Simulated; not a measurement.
A crystal relaxed with r2SCAN+rVV10 in a plane-wave code has space group C2/m (No. 12) and a = 6.799 Å, b = 11.774 Å, c = 6.836 Å, β = 107.9°.

```tsv
atom	site	x	y	z
Rh	4g	0.5000	0.6666	0.0000
Xx	8j	0.7471	0.8238	0.2309
Xx	4i	0.2188	0.0000	0.2340
```

With r2SCAN the valence top lies at Y and the conduction bottom at Γ, 1.21 eV higher; the smallest vertical gap, at Y, is 1.27 eV. A second conduction valley, at M, lies only 34 meV higher, so their order isn't settled. The HSE06 gap is indirect, 1.97 eV (Y to Γ), below the direct gap of 2.01 eV at Y. A second conduction valley, at M, lies only 11 meV higher, so their order isn't settled. The PBE gap is indirect, 0.96 eV (Y to Γ), below the direct gap of 1.02 eV at Y. A second conduction valley, at M, lies only 12 meV higher, so their order isn't settled. Meshes: r2SCAN 4×4×4, HSE06 4×4×2, PBE 4×4×4.

Q: Which element is Xx?
A. F
B. I
C. Cl
D. H

A: B. Xx is I: RhI3 (C2/m) from a database of computed structures. Rh is surrounded by 6 I at 2.67–2.68 Å; I is surrounded by 2 Rh at 2.67 Å; I is surrounded by 2 Rh at 2.68 Å.

(Simulation; spin polarisation is off.)

Spin-orbit coupling is left out, which matters wherever the heavy atoms make up the band edges.

The meshes of the hybrids are coarse, so their gaps aren't converged to the digits shown.

Cost: 6 timed runs behind this (inputs of 8 atoms) took 32 s to 8.2 min of wall time each (median 3.2 min), on 4 threads of Arm Neoverse N1. Of these: PBE band structure, 32 s; r2SCAN single point, 37 s; r2SCAN+rVV10 relaxation, 4.8 min; HSE06 single point, 8.2 min. Each time covers all that its run computed. The hosts were shared, and the program was a development build.
